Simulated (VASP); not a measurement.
Write the native input for VASP 6.6.1 that does the following.

```yaml
Task: single point
Functional: PBE
Dispersion: D2
Potentials_or_basis: VASP PAW PBE potentials, release 64 (Ta_pv, Ru_pv)
Cutoff: 520 eV
k_mesh: 9 × 9 × 8
Occupations: methfessel-paxton, width 0.2 eV
Spin: no spin polarisation
Further_INCAR_settings: ALGO = Fast; EDIFF = 1e-06; NBANDS = 20
```

The structure of TaRu lies in POSCAR:

```
TaRu
3.0568
    0.999813530489     -0.004111489139      0.018053192881
   -0.004111489139      0.975045472389      0.009806660560
    0.020039911018      0.010885893745      1.134929337870
Ta Ru
1 1
Direct
    0.5000000000      0.5000000000      0.5000000000
    0.0000000000      0.0000000000      0.0000000000
```

The cell isn't the ideal one: cell strained at random at fixed volume.

The input as run:

INCAR

```
ALGO     = Fast           # electronic algorithm
EDIFF    = 1E-6           # SCF threshold, eV
ENCUT    = 520            # plane-wave cutoff, eV
GGA      = PE             # functional
ISIF     = 2              # what is computed and relaxed
ISMEAR   = 1              # smearing method
IVDW     = 1              # dispersion correction
LASPH    = T              # aspherical terms in the spheres
LCHARG   = F              # write CHGCAR
LREAL    = F              # projectors in reciprocal space
LWAVE    = F              # write WAVECAR
NBANDS   = 20             # bands
NELM     = 60             # most SCF steps
PREC     = Accurate       # precision mode
SIGMA    = 0.2            # smearing width, eV
```

KPOINTS

```
k-points
0
Gamma
  9 9 8
```

Potentials or basis: VASP PAW PBE potentials, release 64 (Ta_pv, Ru_pv).

Run with:

```console
$ cat potpaw_PBE.64/Ta_pv/POTCAR potpaw_PBE.64/Ru_pv/POTCAR > POTCAR
$ mpirun -np 1 vasp_std > vasp.out
```

It gave:

```json
{
 "Pressure": "-6.0 GPa",
 "Band gap on the k mesh": "none (metal or under the smearing width)",
 "Dispersion energy per atom": "-1.060 eV"
}
```

Caveat: atom-pairwise D2, TS and ULG terms overbind metals; pairwise dispersion overbinds metals, which lowers pressure and volume.

Wall time 98 s on 1 thread of Intel(R) Xeon(R) Platinum 8488C (Sapphire Rapids) (shared host), peak memory 0.31 GiB.
